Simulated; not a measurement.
# BiTeBr (P3m1): further runs

The runs below take BiTeBr through band structure, with LDA, PBE, PBEsol, r2SCAN.

All numbers are computed with an electronic-structure code; they aren't measurements. Logs are shortened: lines on timing, memory, paths and dates and some standing lists are left out, and cuts for length are marked.

**Measured values to compare with.**

“Strongly spin-orbit coupled two-dimensional electron gas emerging near the surface of polar semiconductors”, 2012, arxiv:1212.1552 quotes, for a bulk crystal of BiTeBr: band gap 0.6 eV (optical).

The results are compared with them further down.

## 1. The structure

It takes space group P3m1 (No. 156, trigonal). The conventional cell has a = 4.310 Å, b = 4.310 Å, c = 6.808 Å, α = 90.00°, β = 90.00°, γ = 120.00°. Around Bi (site symmetry 3m) lie 3 Te at 3.03 Å and 3 Br at 3.11 Å. Te (site symmetry 3m) is surrounded by 3 Bi at 3.03 Å. Br (site symmetry 3m) is surrounded by 3 Bi at 3.11 Å.

The cell is a database's computed one.

## 2. Band structure, LDA

Input file input.yaml:

```yaml
crystal:
  lattice:
    - [4.3096251506, 0.0, 0.0]
    - [-2.1548125753, 3.7322448612, 0.0]
    - [0.0, 0.0, 6.80777322]
  atoms:
    - { symbol: Bi, position: [0.0, 0.0, 0.00614795] }
    - { symbol: Te, position: [0.3333333333, 0.6666666667, 0.26093199] }
    - { symbol: Br, position: [0.6666666667, 0.3333333333, 0.73292006] }
hamiltonian:
  xc: lda
  pseudopotentials: { kind: paw }
kpoints:
  mp_grid: { grid: [7, 7, 4] }
  band_path:
    path:
      - [[0.0, 0.0, 0.0], [0.5, 0.0, 0.0], [0.3333333333, 0.3333333333, 0.0], [0.0, 0.0, 0.0], [0.0, 0.0, 0.5], [0.5, 0.0, 0.5], [0.3333333333, 0.3333333333, 0.5], [0.0, 0.0, 0.5]]
      - [[0.5, 0.0, 0.5], [0.5, 0.0, 0.0]]
      - [[0.3333333333, 0.3333333333, 0.0], [0.3333333333, 0.3333333333, 0.5]]
    npoints: 14
scf:
  occupations: { method: fermi_dirac, width: 0.05 }
  n_extra_bands: 7
output:
  forces: true
  stress: true
  eigenvalues: true
  fatbands: true
  write_density: true
  write_potential: true
  elf: true
  volumetric_format: npy
```

Potentials or basis: built-in PAW.

Started as:

```console
> dft run input.yaml --threads 2 --pin off --max-ram 5632MiB --backend cpu --events-out ev --progress --plain --runs-dir out
```

The log of the run:

```text
Warning: RAYON_NUM_THREADS=2 ignored (pool sized by the plan → 2); use --threads N
scf.n_extra_bands = 7 over 19 filled bands (N_el = 38.0): the run solves 26 bands
Engine: dft, aarch64-unknown-linux-gnu
Pseudopotentials: kind: paw
Pseudopotential: Bi, paw, valence charge 15, recommended cutoff 420 eV (normal), Bi.paw
Pseudopotential: Te, paw, valence charge 16, recommended cutoff 420 eV (normal), Te.paw
Pseudopotential: Br, paw, valence charge 7, recommended cutoff 420 eV (normal), Br.paw
Functional definition: SPW92
  exchange = slater_x
  correlation = pw_c
Crystal: 3 atoms, lattice volume = 109.500 Å³
Basis set: ecut = 420 eV, 2153 PW (Γ)
Bands: 26, of which v1, the nominal top of the filled ones, is band 19 counted from 1 (18 counted from 0)
Symmetry: 6 space group operations
Space group: P3m1 (ITA 156), of the structure as read, at distance tolerance 4.8e-5 Å
k-points: 28 of 196 (time reversal used)
Non-local potential: Bi, projectors of the file, l = 0: 2, l = 1: 2, l = 2: 2, l = 3: 2
Non-local potential: Te, projectors of the file, l = 0: 2, l = 1: 2, l = 2: 2, l = 3: 2
Non-local potential: Br, projectors of the file, l = 0: 2, l = 1: 2, l = 2: 2
PAW form: soft (Blöchl's): semilocal exchange-correlation on the pseudo side does not see the compensation charge
PAW frozen core: Bi, regenerated for the run's functional, and the local potential with it (the file was generated under x = pbe(κ = 0.804, μ = 0.2195149727645171), c = pbe(β = 0.06672455060314922))
PAW frozen core: Te, regenerated for the run's functional, and the local potential with it (the file was generated under x = pbe(κ = 0.804, μ = 0.2195149727645171), c = pbe(β = 0.06672455060314922))
PAW frozen core: Br, regenerated for the run's functional, and the local potential with it (the file was generated under x = pbe(κ = 0.804, μ = 0.2195149727645171), c = pbe(β = 0.06672455060314922))
PAW one-centre angular grid: Bi, 590 points (default); XC on 64 Gauss nodes
PAW one-centre angular grid: Te, 590 points (default); XC on 64 Gauss nodes
PAW one-centre angular grid: Br, 110 points (default); XC on 64 Gauss nodes
Initial density: superposition of atomic densities (neutral atoms: chi_scale 0, normalization atom), corrected by the library's trained network
Initial wavefunctions: pseudopotential atomic-orbital guess
Functional: x = slater, c = lda
SCF iter   1: F=—  HF=-21608.198415 eV  |F-HF|=—  |Δ(HF+E_count)|=         —  Δρ=3.84e-3  dr2=1.44e-2  ethr=1.77e-3  ⟨swp⟩=8.4  Hψ=4082  notcnv=0  defer=1
preconditioner: auto → Resta (q_TF=auto, 2.287 Å⁻¹)  ε∞=3.0  [insulator: Δε(μ)=1.127 eV  Ē_g=10.573 eV  σ=0.050 eV  W_gap=1.00  n_scr=22 (ndim 8)  ℏωp=15.1 eV  f_vac=0.073  D(μ)=0.00/eV (n_scr^D=0)  ε∞_Penn≈3.0]
SCF iter   2: F=—  HF=-21608.193827 eV  |F-HF|=—  |Δ(HF+E_count)|=   4.59e-3  Δρ=2.03e-3  dr2=2.74e-3  ethr=3.80e-5  ⟨swp⟩=2.4  Hψ=1339  notcnv=0  defer=26
SCF iter   3: F=—  HF=-21608.193409 eV  |F-HF|=—  |Δ(HF+E_count)|=   4.18e-4  Δρ=7.96e-4  dr2=5.47e-4  ethr=7.21e-6  ⟨swp⟩=2.2  Hψ=1055  notcnv=0  defer=26
SCF iter   4: F=—  HF=-21608.193365 eV  |F-HF|=—  |Δ(HF+E_count)|=   4.45e-5  Δρ=1.20e-4  dr2=2.58e-5  ethr=1.44e-6  ⟨swp⟩=1.0  Hψ=667  notcnv=0  defer=26
SCF iter   5: F=—  HF=-21608.193367 eV  |F-HF|=—  |Δ(HF+E_count)|=   2.10e-6  Δρ=3.95e-5  dr2=2.84e-6  ethr=6.78e-8  ⟨swp⟩=2.6  Hψ=1207  notcnv=0  defer=26
SCF iter   6: F=—  HF=-21608.193366 eV  |F-HF|=—  |Δ(HF+E_count)|=   6.31e-7  Δρ=1.26e-5  dr2=2.83e-7  ethr=7.48e-9  ⟨swp⟩=2.0  Hψ=1199  notcnv=0  defer=26
SCF iter   7: F=-21608.193366 eV  HF=-21608.193366 eV  |F-HF|=5.06e-10  |Δ(HF+E_count)|=   1.30e-7  Δρ=4.22e-6  dr2=2.55e-8  ethr=2.63e-10  ⟨swp⟩=15.4  Hψ=6154  notcnv=0
SCF 1 converged in 7 iterations: F = -21608.193366 eV  dr2 = 2.55e-8
NSCF: frozen V_eff on 129 k-points
SCF converged after 7 iterations
Free energy (F): -21608.193366 eV
Harris-Foulkes:  -21608.193366 eV  (|F-HF|=5.06e-10)
Internal energy: -21608.193366 eV  (E = F + TS)
E sigma→0 (E₀):  -21608.193366 eV
Entropy (-TS):   -0.000000 eV (-0.000 meV/atom)
Fermi energy:    5.878514 eV
--- Per-component energies (eV) ---
  E_band       = -472.968399
  E_kinetic    = 615.872414
  E_local      = -3812.082246  (includes V_loc(G=0)·N_el)
  E_nonlocal   = 332.206399
  E_hartree    = 1714.012387
  E_xc         = -534.959542
  E_vxc        = -353.442024  (∫ρ·V_xc dr)
  E_paw        = -17023.133852  (= ΣΔE_a)
  E_vpaw       = -683.546544  (= ΣTr[D̂ρ^β])
  E_aug_tail   = -0.000726  (compensation charges beyond the density's cutoff)
  E_ewald      = -2900.988489
  E_core_change = 0.880288  (= ΣΔE_core)
  E_smearing   = -0.000000  (= −TS)
  E_closure    = 0.000000  (closes the sum)
  Σ components = -21608.193366   (vs F -21608.193366, Δ=0.00e0)
--- Forces (eV/Å), atoms counted from 1 ---
  atom   1  Bi     0.00000000    -0.00000000     0.00264829
  atom   2  Te    -0.00000000    -0.00000000    -0.18076750
  atom   3  Br     0.00000000     0.00000000     0.17810415
  max |Σ_I F_I| component: 1.51e-5 eV/Å
--- Stress (GPa, compression-positive) ---
       -2.230760       0.000000       0.000000
        0.000000      -2.230760      -0.000000
        0.000000      -0.000000      -2.308391
  P = ⅓ Tr σ = -2.2566 GPa (-22.566 kbar)
--- Band table (eV; the first three rows and the last of 28) ---
  k-point 0: bands = ["-30.5112", "-30.5112", "-30.4960", "-30.4960", "-30.4887", "-17.1196", "-17.1196", "-17.1070", "-17.1031", "-17.1031", "-9.0602", "-6.5881", "-3.0815", "3.4123", "3.5722", "3.5722", "4.5552", "4.7642", "4.7642", "6.8448", "7.6916", "7.6916", "11.4353", "12.4675", "13.0337", "13.1665"]
  k-point 1: bands = ["-30.5112", "-30.5112", "-30.4960", "-30.4960", "-30.4887", "-17.1195", "-17.1195", "-17.1070", "-17.1031", "-17.1031", "-9.0471", "-6.6401", "-2.9888", "3.0978", "3.5615", "3.5615", "4.8085", "4.8085", "4.9264", "6.6582", "7.6011", "7.6011", "11.5719", "12.3035", "12.8870", "12.8870"]
  k-point 2: bands = ["-30.5112", "-30.5112", "-30.4960", "-30.4960", "-30.4886", "-17.1196", "-17.1196", "-17.1070", "-17.1031", "-17.1031", "-9.0336", "-6.6910", "-2.8955", "2.8602", "3.5512", "3.5512", "4.8540", "4.8540", "5.2718", "6.4231", "7.5115", "7.5115", "11.4650", "12.6925", "12.6925", "12.9872"]
  k-point 27: bands = ["-30.5107", "-30.5102", "-30.4963", "-30.4962", "-30.4878", "-17.1258", "-17.1178", "-17.1049", "-17.1015", "-17.0963", "-8.6576", "-5.2640", "-4.4564", "1.4871", "1.6974", "2.1583", "4.0815", "4.4188", "4.8476", "7.6021", "8.3864", "8.7348", "11.9661", "12.5199", "12.9321", "13.6108"]
```

Run time: 24 s. Hardware: 2 threads of Arm Neoverse V1, shared host; peak memory 0.47 GiB.

What came out:

```
Free energy             : -21608.1934 eV
Pressure                : -2.3 GPa
Largest force           : 0.181 eV/Å
Band gap on the k mesh  : 1.15 eV, direct
Band gap along the path : 1.11 eV, indirect (least direct gap 1.15 eV)
```

Forces on the atoms (eV/Å):
```
Bi   0.000  0.000  0.003
Te   0.000  0.000 -0.181
Br   0.000  0.000  0.178
```

Levels at the corners of the path, in eV from the valence-band top:
```
point  band 16  band 17  band 18  band 19  band 20  band 21  band 22  band 23
    Γ    -1.74    -0.76    -0.55    -0.55     1.53     2.38     2.38     6.12
    M    -2.69    -1.94    -0.91    -0.60     1.90     3.00     3.94     4.77
    K    -3.12    -2.03    -1.65    -1.06     3.25     3.90     3.92     6.41
    Γ    -1.74    -0.76    -0.55    -0.55     1.53     2.38     2.38     6.12
    A    -1.76    -0.46    -0.46    -0.04     1.11     2.20     2.20     6.15
    L    -2.55    -1.51    -1.22    -1.06     2.53     2.84     3.42     5.50
    H    -3.41    -1.19    -0.80    -0.47     2.20     3.05     3.46     7.03
    A    -1.76    -0.46    -0.46    -0.04     1.11     2.20     2.20     6.15
    L    -2.55    -1.51    -1.22    -1.06     2.53     2.84     3.42     5.50
    M    -2.69    -1.94    -0.91    -0.60     1.90     3.00     3.94     4.77
    K    -3.12    -2.03    -1.65    -1.06     3.25     3.90     3.92     6.41
    H    -3.41    -1.19    -0.80    -0.47     2.20     3.05     3.46     7.03
```

Caveat: spin-orbit coupling is left out, which as a rule narrows the gap of such compounds by several tenths of an eV; the PAW data sets come from PBE, with cores solved anew for the run's functional, which leaves a small shift of forces and pressure.

## 3. Band structure, PBE

Edit input.yaml of step 2 so:

```diff
@@ -10,3 +10,3 @@
 hamiltonian:
-  xc: lda
+  xc: pbe
   pseudopotentials: { kind: paw }
@@ -27,3 +27,3 @@
   eigenvalues: true
-  fatbands: true
+  fatbands: false
   write_density: true
```

Potentials or basis: built-in PAW.

Started as:

```console
> dft run input.yaml --threads 2 --pin off --max-ram 5632MiB --backend cpu --events-out ev --progress --plain --runs-dir out
```

The log of the run:

```text
Warning: RAYON_NUM_THREADS=2 ignored (pool sized by the plan → 2); use --threads N
scf.n_extra_bands = 7 over 19 filled bands (N_el = 38.0): the run solves 26 bands
[... 5 set-up lines as earlier in the session ...]
Functional definition: PBE
  parameter kappa = 0.804
[... 51 lines left out ...]
  Σ components = -22161.199670   (vs F -22161.199670, Δ=0.00e0)
--- Forces (eV/Å), atoms counted from 1 ---
  atom   1  Bi     0.00000000    -0.00000000    -0.05762694
  atom   2  Te     0.00000000    -0.00000000     0.11087259
  atom   3  Br     0.00000000     0.00000000    -0.05328432
  max |Σ_I F_I| component: 3.87e-5 eV/Å
--- Stress (GPa, compression-positive) ---
        0.945302       0.000000       0.000000
        0.000000       0.945302      -0.000000
        0.000000      -0.000000       0.935921
  P = ⅓ Tr σ = 0.9422 GPa (9.422 kbar)
--- Band table (eV; the first three rows and the last of 28) ---
  k-point 0: bands = ["-30.2645", "-30.2645", "-30.2480", "-30.2480", "-30.2407", "-16.9428", "-16.9428", "-16.9347", "-16.9290", "-16.9290", "-8.7089", "-6.1981", "-2.6461", "3.7501", "3.8611", "3.8611", "4.9125", "5.0750", "5.0750", "7.2593", "8.0665", "8.0665", "11.9872", "12.9190", "13.4494", "13.4877"]
  k-point 1: bands = ["-30.2645", "-30.2645", "-30.2480", "-30.2480", "-30.2407", "-16.9427", "-16.9427", "-16.9347", "-16.9290", "-16.9290", "-8.6962", "-6.2494", "-2.5515", "3.4310", "3.8510", "3.8510", "5.1168", "5.1168", "5.2752", "7.0909", "7.9783", "7.9783", "12.1010", "12.7371", "13.2282", "13.2282"]
  k-point 2: bands = ["-30.2645", "-30.2645", "-30.2480", "-30.2480", "-30.2407", "-16.9427", "-16.9427", "-16.9346", "-16.9290", "-16.9290", "-8.6833", "-6.2995", "-2.4561", "3.1885", "3.8414", "3.8414", "5.1597", "5.1597", "5.6000", "6.8854", "7.8912", "7.8912", "11.9414", "13.0427", "13.0427", "13.4257"]
  k-point 27: bands = ["-30.2639", "-30.2634", "-30.2484", "-30.2482", "-30.2399", "-16.9473", "-16.9396", "-16.9322", "-16.9290", "-16.9241", "-8.3128", "-4.8514", "-4.0444", "1.8216", "2.0376", "2.4914", "4.3750", "4.7165", "5.1613", "8.0163", "8.8156", "9.1347", "12.3778", "12.9233", "13.4025", "14.0894"]
```

bands.tsv:

```text
# k_distance	band_0	band_1	band_2	band_3	band_4	band_5	band_6	band_7	band_8	band_9	band_10	band_11	band_12	band_13	band_14	band_15	band_16	band_17	band_18	band_19	band_20	band_21	band_22	band_23	band_24	band_25
[... 148 lines left out ...]
5.950824	-36.536349	-36.536166	-36.520997	-36.520956	-36.512485	-23.218369	-23.213983	-23.202865	-23.202558	-23.197479	-14.571946	-10.897234	-10.545777	-4.501963	-4.154225	-4.030616	-1.873205	-1.471009	-1.123646	1.672290	2.539500	2.909366	6.548652	6.887521	7.077738	7.591719
5.983786	-36.536348	-36.536165	-36.520994	-36.520953	-36.512485	-23.218365	-23.213978	-23.202862	-23.202554	-23.197478	-14.571921	-10.897149	-10.545657	-4.505249	-4.158153	-4.033440	-1.862677	-1.460926	-1.116627	1.659222	2.528659	2.903615	6.567419	6.891210	7.087479	7.560440
```

rho_z.tsv:

```text
# z_ang	rho[e/angstrom^3]
# format = dft-planar-average/11
# lattice	4.309625151	0.000000000	0.000000000
# lattice	-2.154812575	3.732244861	0.000000000
# lattice	0.000000000	0.000000000	6.807773220
# sites	3
# site	83	0.000000000	0.000000000	0.041853849
# site	52	0.000000000	2.488163241	1.776365814
# site	35	2.154812575	1.244081620	4.989553557
0.000000	7.380984e-1
0.141829	7.318097e-1
0.283657	6.713316e-1
0.425486	5.727973e-1
0.567314	4.588232e-1
0.709143	3.573739e-1
[... 40 lines left out ...]
6.524116	5.921721e-1
6.665945	6.873376e-1
```

It took 16 s on 2 threads of Arm Neoverse V1, shared host; peak memory 0.48 GiB.

Results:

| Property | Result |
| --- | --- |
| Free energy | -22161.1997 eV |
| Pressure | 0.9 GPa |
| Largest force | 0.111 eV/Å |
| Band gap on the k mesh | 1.29 eV, direct |
| Band gap along the path | 1.24 eV, indirect (least direct gap 1.29 eV) |

Forces in eV/Å, atoms in the order of the input:
```
Bi   0.000  0.000 -0.058
Te   0.000  0.000  0.111
Br   0.000  0.000 -0.053
```

Levels at the corners of the path, in eV from the valence-band top:
```csv
point,band 17,band 18,band 19,band 20,band 21,band 22
Γ,-0.73,-0.57,-0.57,1.62,2.43,2.43
M,-1.93,-0.94,-0.61,2.00,3.06,4.00
K,-2.04,-1.65,-1.05,3.30,3.96,4.00
Γ,-0.73,-0.57,-0.57,1.62,2.43,2.43
A,-0.48,-0.48,-0.04,1.24,2.25,2.25
L,-1.48,-1.24,-1.09,2.60,2.93,3.47
H,-1.23,-0.83,-0.48,2.29,3.16,3.54
A,-0.48,-0.48,-0.04,1.24,2.25,2.25
L,-1.48,-1.24,-1.09,2.60,2.93,3.47
M,-1.93,-0.94,-0.61,2.00,3.06,4.00
K,-2.04,-1.65,-1.05,3.30,3.96,4.00
H,-1.23,-0.83,-0.48,2.29,3.16,3.54
```

Caveat: spin-orbit coupling is left out, which as a rule narrows the gap of such compounds by several tenths of an eV; this functional lacks dispersion, which binds the layers, so the pressure and a relaxed spacing across them are unreliable.

## 4. Band structure, PBEsol

Edit input.yaml of step 3 so:

```diff
@@ -10,3 +10,3 @@
 hamiltonian:
-  xc: pbe
+  xc: pbesol
   pseudopotentials: { kind: paw }
@@ -28,5 +28 @@
   fatbands: false
-  write_density: true
-  write_potential: true
-  elf: true
-  volumetric_format: npy
```

Started as:

```console
> dft run input.yaml --threads 2 --pin off --max-ram 5632MiB --backend cpu --events-out ev --progress --plain --runs-dir out
```

Wall time 15 s (2 threads of Arm Neoverse V1, shared host); peak memory 0.46 GiB.

The run converged. Its results:

```
Free energy             : -21881.3845 eV
Pressure                : -1.1 GPa
Largest force           : 0.112 eV/Å
Band gap on the k mesh  : 1.22 eV, direct
Band gap along the path : 1.17 eV, indirect (least direct gap 1.22 eV)
```

Forces in eV/Å, atoms in the order of the input:
```
Bi   0.000  0.000 -0.033
Te   0.000  0.000 -0.078
Br   0.000  0.000  0.112
```

Stress tensor (GPa, compression positive):
```
-1.11  0.00  0.00
 0.00 -1.11  0.00
 0.00  0.00 -1.01
```

Levels at the corners of the path, in eV from the valence-band top:
| point | band 15 | band 16 | band 17 | band 18 | band 19 | band 20 | band 21 | band 22 | band 23 | band 24 |
| --- | --- | --- | --- | --- | --- | --- | --- | --- | --- | --- |
| Γ | -1.77 | -1.77 | -0.74 | -0.56 | -0.56 | 1.57 | 2.41 | 2.41 | 6.19 | 7.18 |
| M | -3.05 | -2.70 | -1.94 | -0.93 | -0.61 | 1.95 | 3.04 | 3.97 | 4.78 | 8.23 |
| K | -3.15 | -3.13 | -2.04 | -1.66 | -1.05 | 3.28 | 3.94 | 3.97 | 6.45 | 7.08 |
| Γ | -1.77 | -1.77 | -0.74 | -0.56 | -0.56 | 1.57 | 2.41 | 2.41 | 6.19 | 7.18 |
| A | -1.79 | -1.79 | -0.47 | -0.47 | -0.04 | 1.17 | 2.23 | 2.23 | 6.20 | 7.35 |
| L | -2.57 | -2.56 | -1.50 | -1.23 | -1.08 | 2.55 | 2.88 | 3.46 | 5.49 | 7.43 |
| H | -3.55 | -3.42 | -1.22 | -0.82 | -0.48 | 2.24 | 3.11 | 3.51 | 7.10 | 7.45 |
| A | -1.79 | -1.79 | -0.47 | -0.47 | -0.04 | 1.17 | 2.23 | 2.23 | 6.20 | 7.35 |
| L | -2.57 | -2.56 | -1.50 | -1.23 | -1.08 | 2.55 | 2.88 | 3.46 | 5.49 | 7.43 |
| M | -3.05 | -2.70 | -1.94 | -0.93 | -0.61 | 1.95 | 3.04 | 3.97 | 4.78 | 8.23 |
| K | -3.15 | -3.13 | -2.04 | -1.66 | -1.05 | 3.28 | 3.94 | 3.97 | 6.45 | 7.08 |
| H | -3.55 | -3.42 | -1.22 | -0.82 | -0.48 | 2.24 | 3.11 | 3.51 | 7.10 | 7.45 |

Caveat: spin-orbit coupling is left out, which as a rule narrows the gap of such compounds by several tenths of an eV; this functional lacks dispersion, which binds the layers, so the pressure and a relaxed spacing across them are unreliable; the PAW data sets come from PBE, with cores solved anew for the run's functional, which leaves a small shift of forces and pressure.

[end of part 1 of 2]
